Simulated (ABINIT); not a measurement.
The system is InTe.

```
Te In
1.0
     3.88236    0.00000    0.00000
     0.00000    3.88236    0.00000
     0.00000    0.00000    3.88236
Te In
1 1
Direct
  0.50000 0.50000 0.50000
  0.00000 0.00000 0.00000
```

The cell comes from a database or a generator and needn't be the stable form of this composition.

Base run:

| Property | Result |
| --- | --- |
| Program | ABINIT 10.8.3 (patched build) |
| Functional | RPBE |
| Potentials or basis | JTH PAW PBE v2.0 |
| Cutoff | 707 eV |
| k mesh | 7 × 7 × 7 |
| Occupations | fermi-dirac, width 0.05 eV |
| Spin | no spin polarisation |

Its results: band gap on the k mesh none (metal or under the smearing width); pressure 1.2 GPa.

Task: After a change of settings the same cell gave: band gap on the k mesh none (metal or under the smearing width); pressure -2.8 GPa. Which change was it?
A. functional from RPBE to LDA
B. functional from RPBE to AM05
C. functional from RPBE to BLYP
D. functional from RPBE to PW91

Result: B.

AM05 binds more tightly than RPBE, so the same cell stands under less pressure.

Caveats: the PAW data sets were made with another functional, which shifts forces and pressure a little.

Timing: 9 timed runs behind this (inputs of 2 atoms) needed 27 to 35 s of wall time each (median 33 s), on one thread of Arm Neoverse N1. For example: LDA single point, 27 s; PBE single point, 30 s; RPBE single point, 33 s; AM05 single point, 34 s; PW91 single point, 35 s; BLYP single point, 35 s. Each time covers all that its run computed. The hosts were shared with other jobs.
